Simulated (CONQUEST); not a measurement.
The system is C.

```xyz
4
Lattice="2.5221 0.0000 0.0000 0.0000 2.5221 0.0000 0.0000 0.0000 3.5667" Properties=species:S:1:pos:R:3 pbc="T T T"
C     0.0000    1.2610    0.8917
C     1.2610    0.0000    2.6751
C     0.0000    0.0000    1.7834
C     1.2610    1.2610    0.0000
```

This isn't the form of C at room conditions, which is graphite.

```yaml
Program: CONQUEST 1.3
Task: single point
Functional: PBE
Potentials_or_basis: PseudoDojo NC PBE, SZ, grid cutoff 120 Ha
k_mesh: 8 × 8 × 6
Occupations: fermi-dirac, width 0.05 eV
Spin: no spin polarisation
```

On this cell: pressure 23.2 GPa; largest force zero by symmetry; band gap on the k mesh 5.99 eV.

The same run follows on a disturbed copy (atoms moved at random, drawn with an rms of 0.05 Å):

```xyz
4
Lattice="2.5221 0.0000 0.0000 0.0000 2.5221 0.0000 0.0000 0.0000 3.5667" Properties=species:S:1:pos:R:3 pbc="T T T"
C     0.0116    1.2544    0.8932
C     1.2726    2.5154    2.6766
C     1.2296    1.2493    3.5451
C     2.4906    2.5103    1.7618
```

Task: What does the disturbed cell give?

Result: The energy moves by +27.6 meV/atom; pressure 24.0 GPa; largest force 2.181 eV/Å; band gap on the k mesh 4.43 eV.

Forces on the atoms (eV/Å):
```
C   -1.931 -0.266 -0.979
C   -1.931 -0.266 -0.979
C    1.932  0.264  0.978
C    1.932  0.264  0.978
```

Caveats: the atomic basis is small; the basis of atomic orbitals isn't converged, which shifts pressures, moduli and gaps; the box holds several primitive cells, so bands are folded and the points are those of the box's own zone (some runs); so large a pressure means that the cell lies far from this level's equilibrium, or that cutoff or potentials fall short (some runs); the run breaks the cell's symmetry a little (some runs).

A k mesh can miss the band edges.

Run times: of two timed runs behind this (PBE single point), the shorter took 6.6 s of wall time and the longer 7.4 s, on one thread of AMD EPYC 9R45 (Zen 5). Launch command: `Conquest`. The hosts were shared with other jobs, which can slow a run.
